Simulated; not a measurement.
The system is Ta2O5.

```
Ta O
1.0
     4.41862   -3.32676    0.00000
     4.41862    3.32676    0.00000
    -4.17589    0.00000    4.45973
Ta O
2 5
Direct
  0.79473 0.76807 0.88091
  0.23193 0.20527 0.11909
  0.01684 0.50278 0.03111
  0.10721 0.08208 0.27369
  0.91792 0.89279 0.72631
  0.49722 0.98316 0.96889
  0.54314 0.45686 0.50000
```

The cell comes from a database or a generator and needn't be the stable form of this composition.

```yaml
Program: an electronic-structure code
Task: relaxation of cell and atoms
Functional: BLYP
Dispersion: D4
Potentials_or_basis: built-in PAW
Cutoff: "420 eV (not typed: the program's choice for these potentials)"
k_mesh: 6 × 6 × 6
Occupations: fermi-dirac, width 0.05 eV
Spin: no spin polarisation
```

At the start: volume 18.73 Å³/atom.

Problem. Where does the relaxation end?

Solution. It ends after 17 steps and the volume is 17.19 Å³/atom (-8.2 %); space group C2/m (No. 12, to 0.05 Å).

Step by step:
| step | energy change (eV) | largest force (eV/Å) | volume (Å³) |
| --- | --- | --- | --- |
| 1 | 0.0000 | 0.1707 | 131.11 |
| 2 | -0.0217 | 0.1170 | 129.53 |
| 3 | -0.0569 | 0.2087 | 126.43 |
| 4 | -0.0758 | 0.1154 | 125.22 |
| 5 | -0.0787 | 0.0103 | 124.83 |
| 6 | -0.0796 | 0.0094 | 124.61 |
| 7 | -0.0768 | 0.0082 | 124.61 |
| 8 | -0.0877 | 0.0178 | 122.92 |
| 9 | -0.0895 | 0.0044 | 122.57 |
| 10 | -0.0908 | 0.0142 | 122.25 |
| 11 | -0.0909 | 0.0021 | 122.22 |
| 12 | -0.0846 | 0.0030 | 122.22 |
| 13 | -0.0915 | 0.0151 | 120.74 |
| 14 | -0.0909 | 0.0084 | 120.93 |
| 15 | -0.0866 | 0.0079 | 120.93 |
| 16 | -0.0894 | 0.0038 | 120.31 |
| 17 | -0.0871 | 0.0039 | 120.31 |

Final structure:
```
Ta O
1.0
     4.15583   -3.47523    0.34149
     4.15583    3.47523    0.34149
    -3.58286    0.00000    3.87081
Ta O
2 5
Direct
  0.79524 0.76409 0.88080
  0.23591 0.20476 0.11920
  0.01559 0.48443 0.00002
  0.10476 0.07366 0.30259
  0.92634 0.89524 0.69741
  0.51557 0.98441 0.99998
  0.51560 0.48440 0.50000
```

Caveat: the plane-wave basis is chosen anew once the cell has moved, so the energies of steps on either side of that aren't comparable; the pressure holds a Pulay correction of +0.6 GPa for the finite cutoff; the PAW data sets come from PBE, with cores solved anew for the run's functional, which leaves a small shift of forces and pressure.

Time and hardware: the BLYP+D4 cell relaxation behind this (7 atoms in its input) needed 2.9 min (wall time) on 4 threads of Arm Neoverse V1, with a peak memory of 0.63 GiB. The command was `dft run input.yaml --threads 4 --pin off --max-ram 11264MiB --backend cpu --events-out ev --progress --plain --runs-dir out`. The host was shared, and the program was a development build.
